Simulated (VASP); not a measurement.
# DyTe (Fm-3m) in VASP: a series of runs, part 2 of 2

VASP 6.6.1. Earlier steps stand in the parts before.

## 6. Single point, PBE, collinear spin, ferromagnetic start

Contents of INCAR:

```
PREC = Accurate ; ENCUT = 650
EDIFF = 1E-6 ; ISMEAR = 0
SIGMA = 0.05 ; LREAL = False
LASPH = True ; NELM = 100
ALGO = Normal ; ISIF = 2
LWAVE = False ; LCHARG = False
ISPIN = 2 ; MAGMOM = 5 0
LORBIT = 11 ; LMAXMIX = 6
GGA = PE ; NBANDS = 24
ADDGRID = False
```

Contents of KPOINTS:

```
Automatic mesh
0
Gamma
  9 9 9
```

Contents of POSCAR:

```
DyTe
1.0
    0.0000000000      3.0460000000      3.0460000000
    3.0460000000      0.0000000000      3.0460000000
    3.0460000000      3.0460000000      0.0000000000
Dy Te
1 1
Direct
    0.0000000000      0.0000000000      0.0000000000
    0.5000000000      0.5000000000      0.5000000000
```

Potentials or basis: VASP PAW PBE potentials, release 64 (Dy, Te).

Command:

```
cat potpaw_PBE.64/Dy/POTCAR potpaw_PBE.64/Te/POTCAR > POTCAR
mpirun -np 1 vasp_std > vasp.out
```

OUTCAR:

```text
PREC = Accurate
   ENCUT = 650
   EDIFF = 1E-6
   ISMEAR = 0
   LREAL = False
   LASPH = True
   NELM = 100
   ISIF = 2
   ISPIN = 2
   LORBIT = 11
   GGA = PE

 Found     35 irreducible k-points:

 Following reciprocal coordinates:
            Coordinates               Weight
  0.000000  0.000000  0.000000      1.000000
  0.111111  0.000000  0.000000      8.000000
  0.222222  0.000000  0.000000      8.000000
  0.333333  0.000000  0.000000      8.000000
  0.444444  0.000000  0.000000      8.000000
  0.111111  0.111111  0.000000      6.000000
   k-points           NKPTS =     35   k-points in BZ     NKDIM =     35   number of bands    NBANDS=     24
   number of dos      NEDOS =    301   number of ions     NIONS =      2
   total plane-waves  NPLWV =  46656
   dimension x,y,z NGX =    36 NGY =   36 NGZ =   36
   dimension x,y,z NGXF=    72 NGYF=   72 NGZF=   72
   ions per type =               1   1
   NGX,Y,Z   is equivalent  to a cutoff of  13.89, 13.89, 13.89 a.u.
   NGXF,Y,Z  is equivalent  to a cutoff of  27.79, 27.79, 27.79 a.u.
 SYSTEM =  unknown system
   PREC   = accura    normal or accurate (medium, high low for compatibility)
   ISTART =      0    job   : 0-new  1-cont  2-samecut
   ICHARG =      2    charge: 1-file 2-atom 10-const
   ISPIN  =      2    spin polarized calculation?
   LNONCOLLINEAR =      F non collinear calculations
   LSORBIT =      F    spin-orbit coupling
   LASPH  =      T    aspherical Exc in radial PAW
   ENCUT  =  650.0 eV  47.77 Ry    6.91 a.u.   8.95  8.95  8.95*2*pi/ulx,y,z
   NELM   =    100;   NELMIN=  2; NELMDL= -5     # of ELM steps
   EDIFF  = 0.1E-05   stopping-criterion for ELM
   LREAL  =      F    real-space projection
   EDIFFG = 0.1E-04   stopping-criterion for IOM
   NSW    =      0    number of steps for IOM
   IBRION =     -1    ionic relax: 0-MD 1-quasi-New 2-CG
   NFREE  =      0    steps in history (QN), initial steepest desc. (CG)
   ISIF   =      2    stress and relaxation
   ISYM   =      2    0-nonsym 1-usesym 2-fastsym
   POTIM  = 0.5000    time-step for ionic-motion
   TEBEG  =    0.0;   TEEND  =   0.0 temperature during run
   PSTRESS=    0.0 pullay stress
   NELECT =      26.0000    total number of electrons
   NUPDOWN=      -1.0000    fix difference up-down
   EMIN   =  10.00;   EMAX   =-10.00  energy-range for DOS
   EFERMI =   0.00;   METHOD = LEGACY
[... 31 lines left out ...]

  energy without entropy =      -14.01801305  energy(sigma->0) =      -14.02394509

 E-fermi :   6.4020     XC(G=0): -10.1888

 val. band max:        6.3956059319   @ k =  -0.4444   0.4444   0.1111
 cond. band min:       6.4077654738   @ k =  -0.4444   0.4444   0.0000
 fundamental gap:      0.0121595419
 Fermi energy:         6.4019828540

 spin component 1

 k-point     1 :       0.0000    0.0000    0.0000
  band No.  band energies     occupation
      1     -40.7356      1.00000
      2     -16.6999      1.00000
      3     -16.6999      1.00000
      4     -16.6999      1.00000
      5      -6.5858      1.00000
      6       2.8826      1.00000
[... 151 lines left out ...]
     23      16.0996      0.00000
     24      16.3276      0.00000

 [... further k-points ...]

 spin component 2

 k-point     1 :       0.0000    0.0000    0.0000
  band No.  band energies     occupation
      1     -38.7553      1.00000
      2     -15.3020      1.00000
      3     -15.3020      1.00000
      4     -15.3020      1.00000
      5      -6.5729      1.00000
      6       4.3341      1.00000
[... 151 lines left out ...]
     23      16.4930      0.00000
     24      16.6772      0.00000

 [... further k-points ...]

------------------------ aborting loop because EDIFF is reached ----------------------------------------

  FORCE on cell =-STRESS in cart. coord.  units (eV):
  Direction    XX          YY          ZZ          XY          YZ          ZX
  --------------------------------------------------------------------------------------
  -------------------------------------------------------------------------------------
  Total        1.9264691      1.9264691      1.9264691      0.0000000      0.0000000      0.0000000
  in kB       54.6075820     54.6075820     54.6075820      0.0000000      0.0000000      0.0000000
  external PRESSURE =      54.6075820 kB  Pullay stress =       0.0000000 kB

 VOLUME and BASIS-vectors are now :
 -----------------------------------------------------------------------------
  energy-cutoff  :      650.00
  volume of cell :       56.52
      direct lattice vectors                 reciprocal lattice vectors
     0.000000000  3.046000000  3.046000000    -0.164149705  0.164149705  0.164149705
     3.046000000  0.000000000  3.046000000     0.164149705 -0.164149705  0.164149705
     3.046000000  3.046000000  0.000000000     0.164149705  0.164149705 -0.164149705

 POSITION                                       TOTAL-FORCE (eV/Angst)
 -----------------------------------------------------------------------------------
      0.00000      0.00000      0.00000         0.000000      0.000000      0.000000
      3.04600      3.04600      3.04600        -0.000000     -0.000000     -0.000000
 -----------------------------------------------------------------------------------
    total drift:                               -0.000000      0.000000      0.000000

  FREE ENERGIE OF THE ION-ELECTRON SYSTEM (eV)
  ---------------------------------------------------
  free  energy   TOTEN  =       -14.0298771251 eV

  energy  without entropy=      -14.0180130502  energy(sigma->0) =      -14.02394509

 total charge

# of ion       s       p       d       f       tot
--------------------------------------------------
    1        2.070   5.867   0.484   9.441  17.862
    2        1.337   2.182   0.035   0.000   3.554
--------------------------------------------------
tot          3.407   8.049   0.519   9.441  21.416

 magnetization (x)

# of ion       s       p       d       f       tot
--------------------------------------------------
    1        0.002  -0.059   0.021   4.384   4.348
    2       -0.002  -0.014  -0.002   0.000  -0.018
--------------------------------------------------
tot         -0.000  -0.073   0.020   4.384   4.330
```

stdout:

```text
POSCAR found type information on POSCAR DyTe
 POSCAR found :  2 types and       2 ions
 scaLAPACK will be used
 LDA part: xc-table for (Slater+PW92), standard interpolation
 POSCAR, INCAR and KPOINTS ok, starting setup
 FFT: planning ... GRIDC
 FFT: planning ... GRID_SOFT
 FFT: planning ... GRID
 WAVECAR not read
 entering main loop
```

Run time: 3.7 min. Hardware: 1 thread of Intel Xeon Platinum 8559C (Emerald Rapids), shared host; peak memory 0.32 GiB.

The run converged, but some of its settings lie outside the range that counts as converged, so its numbers aren't taken as properties of the crystal.

Results:

- Free energy: -14.0299 eV
- Pressure: 5.5 GPa
- Band gap on the k mesh: none (metal or under the smearing width)
- Net moment: 4.41 μB per cell
- Site moments: Dy +4.35; Te -0.02 μB
- Valence electrons inside the program's atomic spheres: Dy 17.86; Te 3.55

Caveat: the magnetic or orbital state may not be the lowest; spin-orbit coupling is left out, which moves the levels of the heavy elements; without U or exact exchange the f levels are misplaced, which can close gaps and shift moments and volumes.
